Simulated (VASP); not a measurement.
LiSi:

```xyz
4
Lattice="0.0000 3.1106 3.1106 3.1106 0.0000 3.1106 3.1106 3.1106 0.0000" Properties=species:S:1:pos:R:3 pbc="T T T"
Si    3.1106    3.1106    3.1106
Si    4.6659    4.6659    4.6659
Li    1.5553    1.5553    1.5553
Li    0.0000    0.0000    0.0000
```

The cell comes from a database or a generator and needn't be the stable form of this composition.

| Item | Value |
| --- | --- |
| Program | VASP 6.6.1 |
| Task | single point |
| Functional | PBE |
| Potentials or basis | VASP PAW PBE potentials, release 64 (Si, Li_sv) |
| Cutoff | 520 eV |
| k mesh | 7 × 7 × 7 |
| Occupations | fermi-dirac, width 0.05 eV |
| Spin | no spin polarisation |

On this cell: largest force zero by symmetry; band gap on the k mesh none (metal or under the smearing width).

The same run follows on a disturbed copy (atoms moved at random, drawn with an rms of 0.05 Å):

```
Si Li
1.0
     0.00000    3.11061    3.11061
     3.11061    0.00000    3.11061
     3.11061    3.11061    0.00000
Si Li
2 2
Direct
  0.52486 0.49130 0.47061
  0.75996 0.75091 0.74033
  0.26223 0.25140 0.23723
  0.00032 0.99107 0.00249
```

Problem. What changes?

Solution. The energy (extrapolated to zero smearing) moves by +0.3 meV/atom; largest force 0.188 eV/Å; band gap on the k mesh none (metal or under the smearing width).

Forces in eV/Å, atoms in the order of the input:
```
Si  -0.029 -0.044  0.051
Si   0.133  0.057 -0.121
Li  -0.102 -0.011 -0.049
Li  -0.002 -0.002  0.119
```

Run times: of two timed runs behind this (PBE single point; inputs of 4 atoms), the shorter took 20 s of wall time and the longer 2.7 min, on one MPI rank of Intel Xeon Platinum 8259CL (Skylake/Cascade Lake). Launch command: `mpirun -np 1 vasp_std > vasp.out`. The hosts were shared with other jobs, which can slow a run.
